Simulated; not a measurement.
# Sr2HN: an axial (c/a) deformation path

One table from this session's results is given with a row withheld; the runs are named, their logs left out.

Program: an electronic-structure code. Level of theory: DFT PBE, scalar-relativistic, plane waves, PAW. These are calculated values, not measurements.

### Starting point

The structure is trigonal, space group R-3m (No. 166). Conventional cell: a = 3.813 Å, b = 3.813 Å, c = 18.907 Å, α = 90.00°, β = 90.00°, γ = 120.00°. Sr (site symmetry 3m) has 3 N at 2.59 Å and 3 H at 2.84 Å as nearest neighbours. H (site symmetry -3m) is surrounded by 6 Sr at 2.84 Å. N (site symmetry -3m) has 6 Sr at 2.59 Å as nearest neighbours.

Structure file:

```xyz
4
Lattice="1.9067 1.1009 6.3023 -1.9067 1.1009 6.3023 0.0000 -2.2017 6.3023" Properties=species:S:1:pos:R:3 pbc="T T T"
Sr    0.0000    0.0000   14.3929
Sr    0.0000    0.0000    4.5139
H     0.0000    0.0000    0.0000
N     0.0000    0.0000    9.4534
```

It goes back to an entry of the Materials Project, which need not be the stable form.

No relaxation comes first: the listed cell is the starting point.

The first run:

At fixed volume and fractional coordinates, lengths along (0.000, 0.000, 1.000) are scaled against those across it; ρ is that ratio over its starting value.

File input.yaml:

```yaml
crystal:
  lattice:
    - [2.0128921976, 1.1621438522, 5.655126647]
    - [-2.0128921976, 1.1621438522, 5.655126647]
    - [0.0, -2.3242877043, 5.655126647]
  atoms:
    - { symbol: Sr, position: [0.76125588, 0.76125588, 0.76125588] }
    - { symbol: Sr, position: [0.23874412, 0.23874412, 0.23874412] }
    - { symbol: H, position: [0.0, 0.0, 0.0] }
    - { symbol: "N", position: [0.5, 0.5, 0.5] }
basis:
  ecutwfc: 350.0
kpoints:
  mp_grid: { grid: [9, 9, 9] }
hamiltonian:
  xc: pbe
scf:
  occupations: { method: gaussian, width: 0.05 }
output:
  forces: true
  stress: true
  eigenvalues: true
```

Run with:

```bash
$ dft run input.yaml --threads 1 --pin off --max-ram 1536MiB --backend cpu --events-out ev --progress --plain --runs-dir out
```

Steps of the session up to this table: At ρ = 0.850; Point ρ = 1.200; Point ρ = 0.920; At ρ = 1.100.

One of the session's tables, all rows but one given; the rest of the session is left out.

The scan, with free energies counted from the undisturbed cell:

| ρ | ΔE (meV/atom) | pressure (GPa) | gap on the mesh (eV) |
| --- | --- | --- | --- |
| 0.850 | 65.2 | -0.5 | 2.08 |
| 0.920 | ? | ? | ? |
| 1.000 | 0.0 | 0.4 | 1.91 |
| 1.100 | 28.2 | 0.3 | 1.61 |
| 1.200 | 117.0 | -0.1 | 0.97 |

Estimate the missing values for ρ = 0.920.

Worked estimate for «ΔE (meV/atom)». A straight line through the neighbours (0.850, 65.2) and (1.000, 0.0) gives 65.2 + (0.0 − 65.2) × (0.920 − 0.850) / (1.000 − 0.850) = 34.8; a parabola fitted to 3 rows on both sides gives 18.7.

As computed: ΔE (meV/atom): 20.1; pressure (GPa): 0.1; gap on the mesh (eV): 2.02. In «ΔE (meV/atom)» the line misses by +14.7 and the parabola by -1.4.

Limits of these values: The settings are coarse, so take the values as rough. Warnings in the runs' records: cutoff below recommended.

Timing: 4 of the runs behind this (PBE single point; inputs of 4 atoms) took 8.4 to 9.1 s of wall time each, on one thread of Arm Neoverse N1. The hosts were shared, and the program was a development build.
